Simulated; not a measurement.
Runs of the program on BaAs2Rh2. The structure is tetragonal, space group I4/mmm (No. 139). The conventional cell has a = 4.061 Å, b = 4.061 Å, c = 13.060 Å, α = 90.00°, β = 90.00°, γ = 90.00°. Ba (site symmetry 4/mmm) is surrounded by 8 As at 3.44 Å and 8 Rh at 3.85 Å. Rh (site symmetry -4m2) is surrounded by 4 As at 2.45 Å. As (site symmetry 4mm) has 4 Rh at 2.45 Å as nearest neighbours. The cell is a database's computed one.

```csv
task,level,cell,smearing,gap on the mesh (eV),pressure (GPa),relaxed volume (Å³/atom)
relaxation of cell and atoms,BLYP+D3(BJ),relaxed,fermi-dirac 0.05 eV,-,0.0,(b)
relaxation of cell and atoms,BLYP+D4,relaxed,fermi-dirac 0.05 eV,none,0.0,(a)
relaxation of cell and atoms,revPBE+D3(BJ),relaxed,fermi-dirac 0.05 eV,-,0.0,20.40
relaxation of cell and atoms,revPBE+D4,relaxed,fermi-dirac 0.05 eV,-,0.0,20.69
single point,PBE,as given,gaussian 0.015 eV,none,1.4,-
```

Alike in all rows: potentials or basis built-in PAW; no spin polarisation; k mesh 9 × 9 × 9; cutoff (eV) 420.

Task: Estimate the missing entries.

Result: (a) 21.37; (b) 20.95.

Caveats: the plane-wave basis is chosen anew once the cell has moved, so the energies of steps on either side of that aren't comparable (some runs); the PAW data sets come from PBE, with cores solved anew for the run's functional, which leaves a small shift of forces and pressure (some runs); pairwise dispersion overbinds metals, which lowers pressure and volume (some runs).

A k mesh can miss the band edges, and the runs leave out spin-orbit coupling on As, Ba, Rh.

A gap of «none» marks a metal or a gap under the smearing width.

Wall time of the runs with 5 atoms in the input: PBE single point, 7.8 s; revPBE+D4 cell relaxation, 29 s; BLYP+D3(BJ) cell relaxation, 30 s; BLYP+D4 cell relaxation, 31 s; revPBE+D3(BJ) cell relaxation, 34 s. They ran on 2 threads of Intel Xeon Platinum 8488C (Sapphire Rapids). The times give a sense of scale, and aren't a controlled comparison. The hosts were shared, so the times are rough. The program was a development build.
